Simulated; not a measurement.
**BaHg under changes of volume**

One of the cells (36.485 Å³/atom); the others are scaled copies at fixed shape and fractional positions:

```xyz
2
Lattice="4.1788 0.0000 0.0000 0.0000 4.1788 0.0000 0.0000 0.0000 4.1788" Properties=species:S:1:pos:R:3 pbc="T T T"
Hg    2.0894    2.0894    2.0894
Ba    0.0000    0.0000    0.0000
```

The cell comes from a database or a generator and needn't be the stable form of this composition.

- Program: an electronic-structure code
- Functional: PBE
- Potentials or basis: built-in PAW
- Cutoff: 420 eV (not typed: the program's choice for these potentials)
- k mesh: 7 × 7 × 7
- Occupations: fermi-dirac, width 0.05 eV
- Spin: no spin polarisation

```tsv
volume (Å³/atom)	energy over the lowest point (meV/atom)	pressure (GPa)
34.296	19.39	2.3
35.025	10.42	1.6
35.755	?	?
36.485	1.02	0.5
37.215	0.00	0.0
37.944	1.09	-0.4
38.674	4.06	-0.8
```

Problem. What does the run at 35.755 Å³/atom give?

Solution. Energy over the lowest point 4.40 meV/atom; pressure 1.0 GPa.

Worked out: A Birch-Murnaghan fit of order 3 (a polynomial in V^(-2/3)) to the other rows has its minimum at 37.19 Å³/atom with B0 = V·E''(V) = 24 GPa and B' = 4.7. It gives 4.40 meV/atom at 35.755 Å³/atom, against the run's 4.40, and -dE/dV = 1.0 GPa, against 1.0.

Energies are extrapolated to zero smearing.

Timing: 7 timed runs behind this (PBE single point; inputs of 2 atoms) took 1 to 1.8 s of wall time each (median 1.2 s), on 2 threads of AMD EPYC 7R43 (Zen 3). Launch command: `dft run input.yaml --threads 2 --pin off --max-ram 5120MiB --backend cpu --events-out ev --progress --plain --runs-dir out`. The hosts were shared with other jobs. The program was a development build.
